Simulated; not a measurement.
An input for the program (TiMo):

File run.py:

```python
import json

import ase.io
import numpy as np
from ase.calculators.calculator import CalculationFailed, Calculator
from ase.stress import full_3x3_to_voigt_6_stress
from ase.units import GPa
from ase.md.langevin import Langevin
from ase.md.velocitydistribution import MaxwellBoltzmannDistribution, Stationary
from ase.units import fs

import dft as az

class DftCalculator(Calculator):
    implemented_properties = ["energy", "free_energy", "forces", "stress", "magmom"]

    def calculate(self, atoms, properties, system_changes):
        super().calculate(atoms, properties, system_changes)
        structure = atoms.copy()
        structure.set_constraint()
        structure.set_momenta(None)
        structure.set_masses(None)
        outcome = (
            az.Crystal.from_ase(structure)
            .calculation()
            .basis(xc_grid=2)
            .kpoints(5, 5, 3)
            .functional("lda")
            .pseudopotentials(kind="paw")
            .scf(tolerance=1e-09)
            .occupations(method="methfessel_paxton", sigma=0.1)
            .forces()
            .stress()
            .run(threads=2)
        )
        if not outcome.report["converged"]:
            raise CalculationFailed("SCF not converged")
        report = outcome.report
        self.results = {
            "free_energy": report["lagrangian_ev"],
            "energy": report["lagrangian_ev"],
            "forces": np.array(report["forces_ev_ang"]),
            "stress": -GPa * full_3x3_to_voigt_6_stress(report["stress_gpa"]),
            "magmom": report["magnetization_mub"],
        }

np.set_printoptions(precision=5, suppress=True, linewidth=110)
atoms = ase.io.read("TiMo.xyz")
atoms.calc = DftCalculator()
rng = np.random.default_rng(2566)
MaxwellBoltzmannDistribution(atoms, temperature_K=300, rng=rng)
Stationary(atoms)
dyn = Langevin(atoms, 1.0 * fs, temperature_K=300, friction=0.01 / fs, rng=rng)
log = []

def show():
    e, k = atoms.get_potential_energy(), atoms.get_kinetic_energy()
    log.append([dyn.get_time() / fs, e, k, atoms.get_temperature()])
    print(f"t = {log[-1][0]:6.1f} fs  Epot = {e:.5f}  Ekin = {k:.5f}  Etot = {e + k:.5f} eV  T = {log[-1][3]:.1f} K")

dyn.attach(show)
dyn.run(15)
json.dump({"md": log}, open("results.json", "w"))
```

File TiMo.xyz:

```xyz
2
Lattice="1.6148590000 -2.3271050000 0.0249720000 1.6072730000 2.3219830000 -0.0261230000 -0.0015350000 -0.0460070000 4.2699780000" Properties=species:S:1:pos:R:3 pbc="T T T"
Mo     0.0000000000      0.0000000000      0.0000000000
Ti     1.6102985000     -0.0255645000      2.1344135000
```

Potentials or basis: built-in PAW.

Command:

```bash
$ python run.py
```

Question: Does this run start?

Answer: The run stopped without a result. It printed:

Output:

```text
run.py:53: DeprecationWarning: Use thermalize_momenta
  MaxwellBoltzmannDistribution(atoms, temperature_K=300, rng=rng)
FutureWarning: The implementation of `fixcm=True` in `Langevin` does not strictly sample the correct NVT distributions. The deviations are typically small for large systems but can be more pronounced for small systems. Use `fixcm=False` together with `ase.constraints.FixCom`. `fixcm` is deprecated since ASE 3.28.0 and will be removed in a future release.
Traceback (most recent call last):
  File "run.py", line 66, in <module>
  File "run.py", line 32, in calculate
TypeError: OccupationsStep.occupations() got an unexpected keyword argument 'sigma'
```

The LDA dynamics run behind this (2 atoms in its input) lasted 0.82 s of wall time on 2 threads of Arm Neoverse V1. The host was shared, and the program was a development build.
